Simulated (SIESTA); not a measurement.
Crystal: SnS.

```
Sn S
1.0
    11.20000    0.00000    0.00000
     0.00000    3.98700    0.00000
     0.00000    0.00000    4.33400
Sn S
4 4
Direct
  0.88060 0.75000 0.88020
  0.61940 0.25000 0.38020
  0.38060 0.75000 0.61980
  0.11940 0.25000 0.11980
  0.14920 0.75000 0.52070
  0.35080 0.25000 0.02070
  0.64920 0.75000 0.97930
  0.85080 0.25000 0.47930
```

| Property | Result |
| --- | --- |
| Program | SIESTA 5.4.2 |
| Task | relaxation of cell and atoms |
| Functional | PBE |
| Potentials or basis | PseudoDojo 0.4 standard (PBE files) |
| Basis | SZP (energy shift 0.002 Ry) |
| Grid cutoff | 500 Ry |
| Energy shift | 0.002 Ry |
| k mesh | 3 × 7 × 6 |
| Occupations | fermi-dirac, width 0.05 eV |
| Spin | no spin polarisation |

At the start: pressure 4.8 GPa; volume 24.19 Å³/atom.

Task: Where does the relaxation end?

Result: Over 14 steps the energy falls by 33.4 meV/atom and the volume is 25.74 Å³/atom (+6.4 %); space group Pnma (No. 62, to 0.05 Å).

Step by step:
```tsv
step	energy change (eV)	largest force (eV/Å)	pressure (GPa)	volume (Å³)
1	0.0000	0.6111	4.80	193.53
2	-0.1823	0.2347	2.24	198.78
3	-0.1918	0.4372	-1.13	207.36
4	-0.2267	0.1954	0.27	203.47
5	-0.2539	0.0533	-0.32	208.53
6	-0.2548	0.0464	-0.25	207.81
7	-0.2502	0.1687	0.45	205.06
8	-0.2601	0.0750	0.05	206.65
9	-0.2650	0.0422	-0.06	206.09
10	-0.2628	0.0765	-0.14	205.19
11	-0.2656	0.0438	-0.09	205.78
12	-0.2526	0.1650	0.78	203.67
13	-0.2664	0.0136	0.06	205.40
14	-0.2668	0.0032	0.00	205.90
```

Final structure:
```
CELL_PARAMETERS angstrom
11.53912 0.00000 0.00000
0.00000 4.14511 0.00000
0.00000 0.00000 4.30473
ATOMIC_POSITIONS crystal
Sn 0.87853 0.75000 0.88579
Sn 0.62147 0.25000 0.38579
Sn 0.37853 0.75000 0.61421
Sn 0.12147 0.25000 0.11421
S 0.14544 0.75000 0.53923
S 0.35457 0.25000 0.03923
S 0.64543 0.75000 0.96077
S 0.85456 0.25000 0.46077
```

Caveat: the basis of atomic orbitals isn't converged, which shifts pressures, moduli and gaps.

The PBE cell relaxation behind this (8 atoms in its input) took 17 min of wall time on one thread of Arm Neoverse V2. Launch command: `siesta < SnS.fdf > SnS.out 2>&1`. The host was shared, so the time is rough.
